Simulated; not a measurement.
## ZnSe: levels along high-symmetry lines

```
Zn Se
1.0
     3.98000    0.00000    0.00000
    -1.99000    3.44678    0.00000
     0.00000    0.00000    6.53000
Zn Se
2 2
Direct
  0.33333 0.66667 0.00000
  0.66667 0.33333 0.50000
  0.33333 0.66667 0.38500
  0.66667 0.33333 0.88500
```

Atom numbers follow the list: Zn1, Zn2, Se3, Se4.

The cell is COD entry 9008879, as deposited and not checked against the literature; nothing was relaxed.

Method: DFT, PBE, all-electron LAPW, scalar-relativistic.

Settings: a Γ-centred 9×9×5 k mesh, Fermi–Dirac smearing of 0.01 eV, basis error target 0.5 meV/atom, no spin polarisation.

Points in fractions of the reciprocal vectors of this cell: Γ (0, 0, 0), M (0.5, 0, 0), K (0.333, 0.333, 0), A (0, 0, 0.5), L (0.5, 0, 0.5), H (0.333, 0.333, 0.5). The path joins them by straight lines in the order Γ–M–K–Γ–A–L–H–A–L; legs that retrace an earlier one aren't tabulated. Energies are in eV from the top of the valence band.

Question: List the levels at Γ between -8 and 6 eV.

Answer: -6.63 (×2), -6.58 (×2), -6.57, -6.26 (×2), -6.20 (×2), -6.06, -5.18, -0.90 (×2), -0.03 (×2), 0.00, 1.43, 2.25, 5.70 (×2), 5.95.

Question: List the levels at M between -8 and 6 eV.

Answer: -6.58, -6.52, -6.40 (×2), -6.35, -6.32, -6.22, -6.18, -6.11, -6.07, -5.04, -4.41, -3.20, -2.27, -1.62, -1.02, 3.03, 3.60, 4.85.

Question: List the levels at L between -8 and 6 eV.

Answer: -6.56 (×2), -6.46 (×2), -6.33 (×2), -6.21 (×2), -6.06 (×2), -5.07 (×2), -1.70 (×2), -1.59 (×2), 2.98 (×2), 4.58 (×2).

Question: What is the band gap?

Answer: 1.43 eV, direct at Γ.

Kohn–Sham gaps of semilocal functionals usually fall short of measured ones.

Cost: the run behind this (4 atoms in its input) took 2.4 min (wall time) on one thread (processor not recorded). The program was a development build.
